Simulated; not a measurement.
The system is TaC.

```
Ta C
1.0
     0.00000    2.22300    2.22300
     2.22300    0.00000    2.22300
     2.22300    2.22300    0.00000
Ta C
1 1
Direct
  0.00000 0.00000 0.00000
  0.50000 0.50000 0.50000
```

| Item | Value |
| --- | --- |
| Program | unnamed code |
| Task | relaxation of cell and atoms |
| Functional | RPBE |
| Dispersion | D3(BJ) |
| Potentials or basis | all-electron LAPW, scalar-relativistic |
| Basis error allowed | 0.001 eV/atom |
| k mesh | 10 × 10 × 10 |
| Occupations | fermi-dirac, width 0.05 eV |
| Spin | no spin polarisation |

At the start: volume 10.99 Å³/atom.

Where does the relaxation end?

Over 6 steps the energy falls by 105.4 meV/atom and the volume is 10.02 Å³/atom (-8.8 %); space group Fm-3m (No. 225, to 0.05 Å).

Step by step:
| step | energy change (eV) | largest force (eV/Å) | volume (Å³) |
| --- | --- | --- | --- |
| 1 | 0.0000 | 0.0000 | 21.97 |
| 2 | -0.1062 | 0.0000 | 18.85 |
| 3 | -0.2088 | 0.0000 | 20.22 |
| 4 | -0.2107 | 0.0000 | 20.06 |
| 5 | -0.2108 | 0.0000 | 20.04 |
| 6 | -0.2108 | 0.0000 | 20.04 |

Final structure:
```yaml
crystal:
  lattice:
    - [0.00000, 2.15604, 2.15604]
    - [2.15604, 0.00000, 2.15604]
    - [2.15604, 2.15604, 0.00000]
  atoms:
    - { symbol: Ta, position: [0.00000, 0.00000, 0.00000] }
    - { symbol: C, position: [0.50000, 0.50000, 0.50000] }
```

Timing: the RPBE+D3(BJ) cell relaxation behind this (2 atoms in its input) took 28 s of wall time on one thread of Intel Xeon Platinum 8488C (Sapphire Rapids), with a peak memory of 0.39 GiB. Command: `dft run input.yaml --threads 1 --pin off --max-ram 3072MiB --backend cpu --events-out ev --progress --plain --runs-dir out`. The host was shared, so the time is rough. The program was a development build.
